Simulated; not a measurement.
# InP with Zn replacing In: field gradients at two levels of theory

Cell: a supercell of InP (zinc blende type, F-43m) built from an entry of the Crystallography Open Database (COD), with the ions relaxed around the defect (PBE).

```cif
data_ZnIn26P27
_symmetry_space_group_name_H-M 'F-43m'
_symmetry_Int_Tables_number 216
_cell_length_a 17.5830
_cell_length_b 17.5830
_cell_length_c 17.5830
_cell_angle_alpha 90.000
_cell_angle_beta 90.000
_cell_angle_gamma 90.000
loop_
_atom_site_label
_atom_site_type_symbol
_atom_site_symmetry_multiplicity
_atom_site_Wyckoff_symbol
_atom_site_fract_x
_atom_site_fract_y
_atom_site_fract_z
Zn Zn 4 a 0.0000 0.0000 0.0000
In2 In 48 h 0.1648 0.9985 0.1648
In5 In 16 e 0.3330 0.8330 0.1670
In9 In 16 e 0.6666 0.6666 0.3334
In15 In 24 f 0.5000 0.6670 0.5000
P28 P 16 e 0.0784 0.9216 0.0784
P29 P 24 g 0.2500 0.9173 0.2500
P33 P 48 h 0.5834 0.7504 0.4166
P41 P 16 e 0.4166 0.5834 0.4166
P54 P 4 c 0.7500 0.2500 0.7500
```

One atom of each set is listed; the run and its k-mesh use a cell of 54 atoms with edges of 12.43, 12.43, 12.43 Å.

First run. The numbers come from a DFT calculation (PBE, plane waves and PAW, scalar-relativistic, collinear spin, 420 eV cutoff, Γ-centred 2×2×2 k-points, Fermi–Dirac smearing 0.01 eV). Start moments as typed (μB): 1 on each Zn, none on the rest.

| site | V_zz (10²¹ V/m²) | η |
| --- | --- | --- |
| Zn | 0.00 | – |
| In2 | -2.64 | 0.33 |
| In5 | 0.45 | 0.00 |
| In9 | 0.11 | 0.00 |
| In15 | 0.32 | 0.91 |
| P28 | -2.13 | 0.00 |
| P29 | 0.32 | 0.55 |
| P33 | 0.26 | 0.70 |
| P41 | -0.030 | 0.00 |

Second run. The same atoms and settings, except that the functional is r2SCAN and the cutoff is 500 eV.

(1) Given the first result, estimate the second.

Results:

(1) 

```
site    V_zz     η  change of V_zz
  Zn    0.00     –            0.00
 In2   -2.73  0.33           -0.09
 In5    0.45  0.00            0.00
 In9    0.12  0.00           +0.01
In15    0.33  0.91           +0.01
 P28   -2.16  0.00           -0.03
 P29    0.33  0.52           +0.01
 P33    0.26  0.68            0.00
 P41  -0.027  0.00            0.00
```

The largest change of V_zz is on In2, from -2.64 to -2.73. In per cent, |V_zz| changes by +3 on In, +1 on P (all sites that start above 2). Other sites without a gradient aren't listed.

The defect repeats with the cell of 54 atoms, so it feels its images: sites between two images don't show the values beside a lone defect, and zeros or small values of η there can come from the images' arrangement. The relaxation keeps the site symmetry -43m of the start, so the impurity can't leave its site; a distortion that would localise the partly filled state isn't explored. The defect cell has no gap above 0.1 eV on its mesh, so the values can hang on the smearing and the k-mesh. Without spin–orbit coupling (the program notes it for In) the gradients can shift by some per cent, and by up to a factor of two, as the program warns. The start moments die out, and the run ends without spin.
For the second run: The program didn't check the stability of this electronic state in full, so a lower one may lie near.

Timing: of two timed runs behind this (inputs of 54 atoms), the shorter took 4 min of wall time and the longer 4.4 min, on 4 threads of Arm Neoverse V1. Launch command: `dft run input.yaml --threads 4 --pin off --max-ram 10240MiB --backend cpu --events-out ev --progress --plain --runs-dir out`. The hosts were shared with other jobs. The program was a development build.
